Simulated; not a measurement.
# A run on SiNi that went wrong

Someone meant to compute SiNi with PBE, plane waves and PAW and wrote this input.

```yaml
crystal:
  lattice:
    - [3.02662, 0.0, 0.0]
    - [0.0, 3.2735, 0.0]
    - [0.0, 0.0, 4.69776]
  atoms:
    - { symbol: Si, position: [0.5, 0.5, 0.8423] }
    - { symbol: Si, position: [0.0, 0.0, 0.1577] }
    - { symbol: Ni, position: [0.5, 0.5, 0.34422] }
    - { symbol: Ni, position: [0.0, 0.0, 0.65578] }
basis:
  ecutwfc: 420
kpoints:
  mp_grid: { grid: [14, 12, 10] }
hamiltonian:
  xc: pbe
scf:
  occupations: { method: fixed }
output:
  forces: true
  stress: true
  eigenvalues: true
```

Command:

```bash
dft run input.yaml --threads 1 --pin off --max-ram 2560MiB --backend cpu --events-out ev --progress --plain --runs-dir out
```

Output, shortened (HF is the Harris–Foulkes energy, dr2 the density residual in eV):

```text
Pseudopotential: Si, paw, valence charge 4, recommended cutoff 420 eV (normal)
Pseudopotential: Ni, paw, valence charge 18, recommended cutoff 420 eV (normal)
Crystal: 4 atoms, lattice volume = 46.544 Å³
Basis set: ecut = 420 eV, 915 PW (Γ), exchange–correlation on 48×48×64 points (8 copies of the dense FFT grid, shifted against one another)
Bands: 27, of which v1, the nominal top of the filled ones, is band 22 counted from 1 (21 counted from 0)
Symmetry: 8 space group operations
Space group: Pmmn (ITA 59), of the structure as read, at distance tolerance 3.6e-5 Å
k-points: 336 of 1680
Initial density: superposition of atomic densities, corrected by the library's trained network
SCF iter   1: HF=-12952.722558 eV  Δρ=9.38e-3  dr2=2.14e-2
SCF iter   2: HF=-12952.732364 eV  Δρ=1.79e-2  dr2=1.07e-1
SCF iter   3: HF=-12952.720016 eV  Δρ=6.07e-3  dr2=1.35e-2
SCF iter   4: HF=-12952.718481 eV  Δρ=1.51e-3  dr2=5.41e-4
SCF iter   5: HF=-12952.718428 eV  Δρ=2.68e-4  dr2=7.97e-6
SCF iter   6: HF=-12952.718426 eV  Δρ=6.60e-5  dr2=1.57e-6
SCF iter   7: F=-12952.718426 eV  HF=-12952.718426 eV  Δρ=1.20e-5  dr2=4.64e-8
SCF 1 converged in 7 iterations: F = -12952.718426 eV  dr2 = 4.64e-8
SCF converged after 7 iterations
Free energy (F): -12952.718426 eV
E sigma→0 (E₀):  -12952.718426 eV
Fermi energy:    17.614362 eV
--- Forces (eV/Å), atoms counted from 1 ---
  atom   1  Si    -0.00000000    -0.00000000     0.05727318
  atom   2  Si     0.00000000     0.00000000    -0.05727318
  atom   3  Ni     0.00000000     0.00000000    -0.13268399
  atom   4  Ni    -0.00000000    -0.00000000     0.13268399
--- Stress (GPa, compression-positive) ---
       -0.712284       0.000000       0.000000
        0.000000       2.337266       0.000000
        0.000000       0.000000       1.546741
  P = ⅓ Tr σ = 1.0572 GPa (10.572 kbar)
```

**Question.** Which fault does the input hold?
A. A cutoff far under the potentials' need
B. No empty bands beside a smearing
C. Fixed occupations on a metal
D. A total moment locked at a wrong value
E. A Hubbard U on a shell that the atom lacks

**Answer.** C. Bands cross the Fermi level, so no fixed count of filled bands holds at every k-point. The cure is a smearing.

Fix:

```diff
 scf:
-  occupations: { method: fixed }
+  occupations: { method: gaussian, width: 0.1 }
```

Result of the mended run: a pressure of 1.12 GPa, a largest force of 0.125 eV/Å, no gap. The faulty run's energy lay 38.4 meV per atom higher. The faulty run also carried warnings: band overlap at count; metallic iterate.

The mended run took 23 s on 1 thread of Arm Neoverse V2, on a shared host, peak memory 0.54 GiB.

This form isn't the usual stable structure of the compound.